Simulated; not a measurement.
Starting structure of a cell relaxation (symmetry kept):

```xyz
8
Lattice="4.6353 0.0000 0.0000 0.0000 4.6353 0.0000 0.0000 0.0000 4.6353" Properties=species:S:1:pos:R:3 pbc="T T T"
Co    0.6294    0.6294    0.6294
Co    1.6882    4.0059    2.9471
Co    2.9471    1.6882    4.0059
Co    4.0059    2.9471    1.6882
Ge    3.8910    3.8910    3.8910
Ge    3.0620    0.7443    1.5733
Ge    1.5733    3.0620    0.7443
Ge    0.7443    1.5733    3.0620
```

These are results of DFT PBE+D3(BJ), scalar-relativistic, plane waves, PAW, not measurements.

Settings: cutoff 420 eV, Γ-centred mesh 8×8×8 on the computed 8-atom cell, Gaussian smearing of 0.10 eV; no spin polarisation.

Question: What does it relax to?

Answer: The volume falls by 0.45 Å³/atom to 12.00 Å³/atom, and the energy falls by 8.6 meV/atom. Final structure:
```cif
data_structure
_symmetry_space_group_name_H-M 'P2_13'
_symmetry_Int_Tables_number 198
_cell_length_a 4.5790
_cell_length_b 4.5790
_cell_length_c 4.5790
_cell_angle_alpha 90.000
_cell_angle_beta 90.000
_cell_angle_gamma 90.000
_cell_volume 96.01
loop_
_atom_site_label
_atom_site_type_symbol
_atom_site_symmetry_multiplicity
_atom_site_Wyckoff_symbol
_atom_site_fract_x
_atom_site_fract_y
_atom_site_fract_z
_atom_site_occupancy
Co1 Co 4 a 0.13903 0.13903 0.13903 1
Ge1 Ge 4 a 0.84042 0.84042 0.84042 1
```

Course of the relaxation (steps run on the plane waves of an earlier cell, and the basis is chosen afresh near the end, so energy and pressure can step there; trial steps that raised the energy were taken back; energies are free energies):

```
step E − E_final (meV/atom) largest force component (eV/Å) P (GPa) V (Å³/atom)
   1                     8.6                           0.002    -5.91        12.45
   2                     0.7                           0.032    -1.56        12.13
   3                    -0.1                           0.029     0.26        12.00
   4                    -0.2                           0.022     0.12        12.00
   5                    -0.3                           0.001     0.01        12.00
   6                     0.0                           0.001     0.01        12.00
```

Cost: 1 run of about 2.8 core-minutes, on Intel Xeon Platinum 8488C (Sapphire Rapids) (shared hosts).